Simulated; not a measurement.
**SrO₂: two-dimensional strain map**

The calculation used an electronic-structure code, DFT PBEsol, scalar-relativistic, plane waves, PAW. The runs took a 420 eV cutoff, a Γ-centred 12×12×12 mesh and Gaussian smearing (0.05 eV). No spin polarisation. Energies are free energies at this smearing, counted from the undisturbed cell; pressure is positive in compression.

The undisturbed cell (as given, not relaxed at this level; it stands at 5.4 GPa, and it needn't be the usual structure):

```
Sr O
1.0
    -1.77500    1.77500    3.27500
     1.77500   -1.77500    3.27500
     1.77500    1.77500   -3.27500
Sr O
1 2
Direct
  0.00000 0.00000 0.00000
  0.39700 0.39700 0.00000
  0.60300 0.60300 0.00000
```

The cell is strained by p along both x and y and by q along z, fractional coordinates fixed. Points are written (p, q).

Energy above the undisturbed cell in meV/atom (a dash: not computed):

| p \ q | -0.080 | 0.000 | 0.080 |
| --- | --- | --- | --- |
| -0.080 | 466.3 | 141.4 | 43.4 |
| 0.000 | 274.8 | 0.0 | -59.6 |
| 0.080 | 340.5 | 120.0 | 99.8 |

Pressure in GPa:

| p \ q | -0.080 | 0.000 | 0.080 |
| --- | --- | --- | --- |
| -0.080 | 53.0 | 30.3 | 17.9 |
| 0.000 | 22.7 | 5.4 | -3.3 |
| 0.080 | 9.7 | -4.2 | -10.9 |

Gap on the k-mesh in eV:

```csv
p \ q,-0.080,0.000,0.080
-0.080,1.28,2.31,3.08
0.000,1.16,2.08,2.82
0.080,1.10,1.85,2.50
```

Time and hardware: 9 of the runs behind this (PBEsol single point; inputs of 3 atoms) took 4.5 to 6.5 s of wall time each (median 5.2 s), on one thread (processor not recorded). The program was a development build.
